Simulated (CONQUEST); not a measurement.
# CaH2O2 (Portlandite) under changes of volume

One of the cells (10.957 Å³/atom); the others are scaled copies at fixed shape and fractional positions:

```xyz
10
Lattice="3.5890 0.0000 0.0000 0.0000 4.9110 0.0000 0.0000 0.0000 6.2163" Properties=species:S:1:pos:R:3 pbc="T T T"
Ca    0.0000    0.0000    0.0000
Ca    1.7945    0.0000    3.1082
O     0.0000    1.1497    2.0721
O     1.7945    1.1497    5.1803
O     0.0000    3.7613    4.1442
O     1.7945    3.7613    1.0361
H     0.0000    2.1044    2.0721
H     1.7945    2.1044    5.1803
H     0.0000    2.8066    4.1442
H     1.7945    2.8066    1.0361
```

```yaml
Program: CONQUEST 1.3
Functional: PBE
Potentials_or_basis: PseudoDojo NC PBE, DZ, grid of 40 × 60 × 72 points
k_mesh: 8 × 6 × 5
Occupations: fermi-dirac, width 0.05 eV
Spin: no spin polarisation
```

```tsv
volume (Å³/atom)	energy over the lowest point (meV/atom)	pressure (GPa)	gap on the mesh (eV)	largest force (eV/Å)
10.299	64.17	15.8	4.19	3.246
10.518	44.61	12.8	4.09	2.840
10.738	?	?	?	?
10.957	17.20	7.5	3.91	2.090
11.176	8.57	5.1	3.82	1.746
11.395	2.95	3.1	3.74	1.418
11.614	0.00	1.2	3.66	1.163
```

What does the run at 10.738 Å³/atom give?

Energy over the lowest point 29.14 meV/atom; pressure 10.0 GPa; gap on the mesh 4.00 eV; largest force 2.455 eV/Å.

Worked out: A Birch-Murnaghan fit of order 3 (a polynomial in V^(-2/3)) to the other rows has its minimum at 11.77 Å³/atom, just outside them, with B0 = V·E''(V) = 88 GPa and B' = 4.4 at fixed shape and positions, which overstates the stiffness. It gives 29.05 meV/atom at 10.738 Å³/atom, against the run's 29.14, and -dE/dV = 10.0 GPa, against 10.0. A straight line through the other rows of the gap, of slope -4.41 eV per unit of ln V, gives 4.00 eV, against the run's 4.00.

Energies are extrapolated to zero smearing.

Caveats: the atomic basis is small; an odd mesh through Γ misses points on the zone boundary, where band edges often lie; the basis of atomic orbitals isn't converged, which shifts pressures, moduli and gaps; forces of over 1 eV/Å show positions far from the minimum, so gaps and moduli don't describe the material at rest.

Timing: 7 timed runs behind this (PBE equation of state) took 60 to 83 s of wall time each (median 70 s), on one thread of Intel Xeon Platinum 8488C (Sapphire Rapids). Launch command: `OMP_NUM_THREADS=1 Conquest`. The hosts were shared with other jobs.
